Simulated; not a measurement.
A plane-wave DFT run (scalar-relativistic PAW potentials unless the input names others): input and command.

```yaml
crystal:
  lattice:
    - [3.8486134137, 0.0, 0.1513132]
    - [0.0, 3.855460336, 0.0]
    - [0.2449248, 0.0, 6.2506033584]
  atoms:
    - { symbol: Tl, position: [0.5325505893, -0.0201622595, 0.2616291497] }
    - { symbol: Tl, position: [-0.0325505893, 0.4798377405, 0.7383708503] }
    - { symbol: F, position: [0.529571875, 0.0201622595, 0.8669928465] }
    - { symbol: F, position: [-0.029571875, 0.5201622595, 0.1330071535] }
basis:
  ecutwfc: 420
kpoints:
  mp_grid: { grid: [4, 4, 3] }
hamiltonian:
  xc: pbe
scf:
  occupations: { method: gaussian, width: 0.02 }
output:
  forces: true
  eigenvalues: true
  stress: true
```

```bash
dft run input.yaml --threads 1 --pin off --max-ram 1331MiB --backend cpu --events-out ev --progress --plain --runs-dir out
```

Abridged log:
```
Pseudopotentials: kind: paw
Pseudopotential: Tl, paw, valence charge 13, recommended cutoff 420 eV (normal)
Pseudopotential: F, paw, valence charge 7, recommended cutoff 420 eV (normal)
Functional definition: PBE
Crystal: 4 atoms, lattice volume = 92.605 Å³
Basis set: ecut = 420 eV, 1833 PW (Γ), exchange–correlation on 54×54×90 points (8 copies of the dense FFT grid, shifted against one another)
Bands: 24, of which v1, the nominal top of the filled ones, is band 20 counted from 1 (19 counted from 0)
Symmetry: 2 space group operations
Space group: P21 (ITA 4), of the structure as read, at distance tolerance 4.5e-5 Å
k-points: 21 of 48 (time reversal used)
Initial density: superposition of atomic densities (neutral atoms: chi_scale 0, normalization atom), corrected by the library's trained network
Initial wavefunctions: pseudopotential atomic-orbital guess
Functional: x = pbe(κ = 0.804, μ = 0.21951497), c = pbe(β = 0.06672455)
SCF iter   1: F=—  HF=-24506.311561 eV  |F-HF|=—  |Δ(HF+E_count)|=         —  Δρ=1.33e-3  dr2=1.41e-3  ethr=1.77e-3  ⟨swp⟩=5.3  Hψ=2056  notcnv=0
SCF iter   2: F=—  HF=-24506.315501 eV  |F-HF|=—  |Δ(HF+E_count)|=   3.94e-3  Δρ=6.83e-4  dr2=4.05e-4  ethr=3.53e-6  ⟨swp⟩=2.0  Hψ=1146  notcnv=0
SCF iter   3: F=—  HF=-24506.315789 eV  |F-HF|=—  |Δ(HF+E_count)|=   2.88e-4  Δρ=1.73e-4  dr2=5.40e-5  ethr=1.01e-6  ⟨swp⟩=3.0  Hψ=978  notcnv=0
SCF iter   4: F=—  HF=-24506.315771 eV  |F-HF|=—  |Δ(HF+E_count)|=   1.83e-5  Δρ=8.65e-5  dr2=5.33e-6  ethr=1.35e-7  ⟨swp⟩=2.0  Hψ=672  notcnv=0
SCF iter   5: F=—  HF=-24506.315774 eV  |F-HF|=—  |Δ(HF+E_count)|=   3.80e-6  Δρ=7.53e-5  dr2=3.34e-6  ethr=1.33e-8  ⟨swp⟩=2.0  Hψ=924  notcnv=0
SCF iter   6: F=-24506.315774 eV  HF=-24506.315774 eV  |F-HF|=7.64e-8  |Δ(HF+E_count)|=   5.80e-7  Δρ=1.03e-5  dr2=9.08e-8  ethr=2.50e-10  ⟨swp⟩=3.0  Hψ=2166  notcnv=0
SCF 1 converged in 6 iterations: F = -24506.315774 eV  dr2 = 9.08e-8
SCF converged after 6 iterations
Free energy (F): -24506.315774 eV
Harris-Foulkes:  -24506.315774 eV  (|F-HF|=7.64e-8)
Internal energy: -24506.315774 eV  (E = F + TS)
E sigma→0 (E₀):  -24506.315774 eV
Fermi energy:    5.725964 eV
--- Forces (eV/Å), atoms counted from 1 ---
  atom   1  Tl    -0.08864071     0.04953268    -0.27574112
  atom   2  Tl     0.08864071     0.04953268     0.27574112
  atom   3  F     -0.00977337    -0.04954833    -0.12662389
  atom   4  F      0.00977337    -0.04954833     0.12662389
--- Stress (GPa, compression-positive) ---
       -0.067776       0.000000      -0.457829
        0.000000      -0.088621       0.000000
       -0.457830       0.000000      -0.306394
  P = ⅓ Tr σ = -0.1543 GPa (-1.543 kbar)
```

Apart from outputs and empty bands, the input differs from a reference run on usual settings in kpoints.mp_grid.grid: [6, 6, 4] → [4, 4, 3]. The reference, at the same geometry (not necessarily relaxed), gave pressure -0.12 GPa, largest force 0.301 eV/Å, gap on the mesh 3.08 eV. This run converged in 6 SCF iterations (reference: 7) with an energy at zero smearing 0.83 meV/atom below the reference's, pressure -0.15 GPa, largest force 0.294 eV/Å, gap on the mesh 3.28 eV. Its k mesh is looser than usual, yet energy, pressure and forces hardly moved.

Of two timed runs behind this (inputs of 4 atoms), the shorter took 1.9 s of wall time and the longer 6 s, on one thread (processor not recorded). Among them: PBE single point, 6 s. The program was a development build.
